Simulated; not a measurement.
CrAgS2:

```
Ag Cr S
1.0
     1.74870    1.00961    6.82700
    -1.74870    1.00961    6.82700
     0.00000   -2.01922    6.82700
Ag Cr S
1 1 2
Direct
  0.84400 0.84400 0.84400
  0.00000 0.00000 0.00000
  0.26590 0.26590 0.26590
  0.72870 0.72870 0.72870
```

Base run:

```yaml
Program: an electronic-structure code
Functional: r2SCAN
Potentials_or_basis: built-in PAW
Cutoff: "500 eV (not typed: the program's choice for these potentials)"
k_mesh: 9 × 9 × 9
Occupations: fermi-dirac, width 0.05 eV
Spin: collinear spin, ferromagnetic start
Starting_moments: "[0.0, 3.0, 0.0, 0.0] μB"
```

Its results: band gap on the k mesh 1.21 eV, indirect (least direct gap 1.47 eV); pressure 0.8 GPa; net moment 3.00 μB per cell; site moments Ag +0.00; Cr +2.75; S -0.03, -0.07 μB; largest force 0.411 eV/Å.

Problem. The run is repeated on the same cell with these changes: functional from r2SCAN to PBE; cutoff from 500 eV (not typed: the program's choice for these potentials) to 250 eV. What comes out?

Solution. Band gap on the k mesh 0.72 eV, indirect (least direct gap 0.91 eV); pressure 1.7 GPa; net moment 3.00 μB per cell; site moments Ag +0.01; Cr +2.67; S -0.02, -0.06 μB; largest force 0.572 eV/Å.

r2SCAN gives the wider gap, since meta-GGAs in the generalised Kohn-Sham scheme recover part of the derivative discontinuity.

Caveats: a cell with one magnetic atom can't hold antiferromagnetic order, which such compounds often take; the magnetic or orbital state may not be the lowest (some runs); the PAW data sets come from PBE, with cores solved anew for the run's functional, which leaves a small shift of forces and pressure (some runs); odd divisions of the mesh miss points on the zone boundary, where band edges often lie, so the gap on the mesh can be too wide (some runs); the pressure holds a Pulay correction of +45.4 GPa for the finite cutoff (some runs); the cutoff lies under the one recommended for these potentials (some runs).

A k mesh can miss the band edges.

Wall time of the runs with 4 atoms in the input: PBE single point, 11 s; r2SCAN band structure, 1.7 min. They ran on 2 threads of Arm Neoverse V2. Launch command: `dft run input.yaml --threads 2 --pin off --max-ram 5120MiB --backend cpu --events-out ev --progress --plain --runs-dir out`. This isn't a like-for-like benchmark. The hosts were shared, and the program was a development build.
